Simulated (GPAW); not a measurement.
Write an ASE script for GPAW 26.7.0 that does the following.

```
Task                : single point
Functional          : PBEsol
Potentials or basis : PAW data sets generated in the run's folder for this functional
Cutoff              : 450 eV
Basis               : pw
k mesh              : 6 × 6 × 3
Occupations         : fermi-dirac, width 0.05 eV
Spin                : collinear spin, ferromagnetic start
Starting moments    : [0.0, 0.0, 5.0] μB
Maxiter             : 120
Convergence         : default
```

Crystal: MnI2.

```
CELL_PARAMETERS angstrom
4.16000 0.00000 0.00000
-2.08000 3.60267 0.00000
0.00000 0.00000 6.82000
ATOMIC_POSITIONS crystal
I 0.66667 0.33333 0.75000
I 0.33333 0.66667 0.25000
Mn 0.00000 0.00000 0.00000
```

One way to write it, as run:

run.py

```python
from ase import Atoms
from ase.dft.bandgap import bandgap
from ase.io import write
from ase.units import GPa
from gpaw import GPAW, PW, setup_paths

setup_paths.insert(0, '.')

atoms = Atoms(['I', 'I', 'Mn'],
              cell=[[4.16, 0.0, 0.0],
                    [-2.08, 3.6026656797, 0.0],
                    [0.0, 0.0, 6.82]],
              scaled_positions=[[0.6666666667, 0.3333333333, 0.75],
                                [0.3333333333, 0.6666666667, 0.25],
                                [0.0, 0.0, 0.0]],
              pbc=True)
atoms.set_initial_magnetic_moments([0.0, 0.0, 5.0])

calc = GPAW(mode=PW(450),
            xc='PBEsol',
            kpts={'size': (6, 6, 3), 'gamma': True},
            occupations={'name': 'fermi-dirac', 'width': 0.05},
            nbands=27,
            maxiter=120,
            txt='gpaw.txt')
atoms.calc = calc
energy = atoms.get_potential_energy()
forces = atoms.get_forces()
stress = atoms.get_stress()
calc.write('gs.gpw')
write('result.traj', atoms)
print(f'Energy: {energy:.6f} eV')
print('Forces (eV/A):')
print(forces.round(4))
print('Stress (GPa):', (stress / GPa).round(3))
print('Moments:', calc.get_magnetic_moments().round(3))
print('Fermi level:', round(calc.get_fermi_level(), 4), 'eV')
print(f'Gap: {bandgap(calc)[0]:.4f} eV, direct: {bandgap(calc, direct=True)[0]:.4f} eV')
```

Potentials or basis: PAW data sets generated in the run's folder for this functional, pw.

Command:

```bash
$ gpaw-setup -f PBEsol I Mn
$ OMP_NUM_THREADS=1 python run.py
```

Results of the run:

The pressure is -2.4 GPa. The largest force is 0.514 eV/Å and the band gap on the k mesh is 1.12 eV, indirect (least direct gap 1.23 eV). The net moment is 5.00 μB per cell. The site moments are I +0.08; Mn +4.28 μB.

Caveat: the cutoff is short for stress and forces, so pressures can be off by a GPa or more; spin-orbit coupling is left out, which moves the levels of the heavy elements; an odd mesh through Γ misses points on the zone boundary, where band edges often lie; the cell's inner coordinates are idealised or old, which leaves forces on the atoms; this functional lacks dispersion, which binds the layers, so the pressure and a relaxed spacing across them are unreliable.

Wall time 38 s on 1 thread of Arm Neoverse V2, with other jobs on the host, peak memory 0.22 GiB.
